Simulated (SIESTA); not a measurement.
The system is TaTi.

```xyz
2
Lattice="1.6329 -2.2975 0.0000 1.6329 2.2975 0.0000 0.0000 0.0000 4.6841" Properties=species:S:1:pos:R:3 pbc="T T T"
Ta    0.0000    0.0000    0.0000
Ti    1.6329    0.0000    2.3421
```

The cell comes from a database or a generator and needn't be the stable form of this composition.

```yaml
Program: SIESTA 5.4.2
Task: single point
Functional: PBEsol
Potentials_or_basis: PseudoDojo 0.4 standard (PBEsol files)
Basis: DZP (energy shift 0.003 Ry; two zetas on semicore shells)
Grid_cutoff: 800 Ry
Energy_shift: 0.003 Ry
k_mesh: 10 × 10 × 6
Occupations: fermi-dirac, width 0.05 eV
Spin: no spin polarisation
```

On this cell: pressure -3.8 GPa; largest force under 0.003 eV/Å; band gap on the k mesh none (metal or under the smearing width).

The same run follows on a disturbed copy (atoms moved at random, drawn with an rms of 0.05 Å):

```
CELL_PARAMETERS angstrom
1.63288 -2.29749 0.00000
1.63288 2.29749 0.00000
0.00000 0.00000 4.68413
ATOMIC_POSITIONS crystal
Ta 0.01384 0.99945 0.99965
Ti 0.50500 0.50297 0.50084
```

Question: What changes?

Answer: The energy (extrapolated to zero smearing) moves by +0.1 meV/atom; pressure -3.8 GPa; largest force 0.037 eV/Å; band gap on the k mesh none (metal or under the smearing width).

Forces on the atoms (eV/Å):
```
Ta  -0.035  0.003  0.013
Ti   0.034 -0.002 -0.013
```

Stress tensor (GPa, compression positive):
```
-3.73  0.01  0.00
 0.01 -2.63  0.00
 0.00  0.00 -5.00
```

Caveats: short orbitals over semicore shells can move pressures by several GPa; the basis of atomic orbitals isn't converged, which shifts pressures, moduli and gaps.

Two timed runs behind this (PBEsol single point; inputs of 2 atoms) needed 80 s of wall time each, on one thread of Arm Neoverse V2. Launch command of the longer: `siesta < TaTi.fdf > TaTi.out 2>&1`. The hosts were shared with other jobs, which can slow a run.
